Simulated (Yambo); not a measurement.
Here is a Yambo 5.3.0 calculation.

The input g0w00.in:

```
gw0
dyson
el_el_corr
rim_cut
HF_and_locXC
ppa
em1d
RandQpts= 1000000
RandGvec= 50 RL
EXXRLvcs= 100 Ry
VXCRLvcs= 100 Ry
Chimod= "HARTREE"
% BndsRnXp
 1 | 104 |
%
NGsBlkXp= 12 Ry
% LongDrXp
 1 | 1 | 1 |
%
PPAPntXp= 27.21138 eV
% GbndRnge
 1 | 104 |
%
GTermKind= "BG"
DysSolver= "n"
ExtendOut
% QPkrange
 1 | 1 | 44 | 47 |
 6 | 6 | 44 | 47 |
%
```

Contents of scf.in:

```
&CONTROL
  calculation = 'scf'
  prefix = 'pwscf'
  outdir = './tmp'
  pseudo_dir = './pseudo'
/
&SYSTEM
  ibrav = 0
  nat = 4
  ntyp = 2
  ecutwfc = 100
  nbnd = 57
  occupations = 'smearing'
  smearing = 'fd'
  degauss = 0.00367493
  force_symmorphic = .true.
/
&ELECTRONS
  conv_thr = 8d-10
  electron_maxstep = 120
  mixing_beta = 0.5
/
ATOMIC_SPECIES
In   114.8180 In.upf
As    74.9216 As.upf
CELL_PARAMETERS angstrom
   4.3113997005    0.0000000000    0.0000000000
  -2.1556998503    3.7337816665    0.0000000000
   0.0000000000    0.0000000000    7.0887855800
ATOMIC_POSITIONS crystal
In     0.3333333333    0.6666666667    0.0005881400
In     0.6666666667    0.3333333333    0.5005881400
As     0.3333333333    0.6666666667    0.3749118600
As     0.6666666667    0.3333333333    0.8749118600
K_POINTS automatic
6 6 4 0 0 0
```

The input nscf.in:

```
&CONTROL
  calculation = 'nscf'
  prefix = 'pwscf'
  outdir = './tmp'
  pseudo_dir = './pseudo'
/
&SYSTEM
  ibrav = 0
  nat = 4
  ntyp = 2
  ecutwfc = 100
  nbnd = 104
  occupations = 'smearing'
  smearing = 'fd'
  degauss = 0.00367493
  force_symmorphic = .true.
/
&ELECTRONS
  conv_thr = 1d-08
  diago_full_acc = .true.
  diago_thr_init = 1d-06
/
ATOMIC_SPECIES
In   114.8180 In.upf
As    74.9216 As.upf
CELL_PARAMETERS angstrom
   4.3113997005    0.0000000000    0.0000000000
  -2.1556998503    3.7337816665    0.0000000000
   0.0000000000    0.0000000000    7.0887855800
ATOMIC_POSITIONS crystal
In     0.3333333333    0.6666666667    0.0005881400
In     0.6666666667    0.3333333333    0.5005881400
As     0.3333333333    0.6666666667    0.3749118600
As     0.6666666667    0.3333333333    0.8749118600
K_POINTS automatic
3 3 2 0 0 0
```

Potentials or basis: PseudoDojo 0.4.1 SR LDA stringent.

Command:

```sh
$ OMP_NUM_THREADS=1 pw.x -in scf.in > scf.out
$ OMP_NUM_THREADS=1 pw.x -in nscf.in > nscf.out
$ cd tmp/pwscf.save; p2y; mv SAVE ../..; cd ../..
$ OMP_NUM_THREADS=1 yambo
$ OMP_NUM_THREADS=1 yambo -F g0w00.in -J g0w00 -C g0w00_out
```

(1) Predict the band gap on the k mesh, mean-field level.

## Answers

(1) none (metal or under the smearing width).

Caveat: the k mesh is coarse (spacing up to 0.56 Å⁻¹), so the values aren't converged; the plasmon-pole model is rough for a metal; the screening block or the number of bands is too small for a converged GW gap; the ground state has no gap, which makes the many-body step unreliable; this version prints the column dSc/dw multiplied by 27.2; the terminator is approximate in this version, by hundredths of an eV; this crystal is a semiconductor, whose small gap the functional closes, so the metal is an error of the method.

Run time: the Yambo run behind this (4 atoms in its input) took 17 min on one thread of Intel Xeon Platinum 8259CL (Skylake/Cascade Lake). The host was shared with other jobs. The ground-state run before it isn't counted.
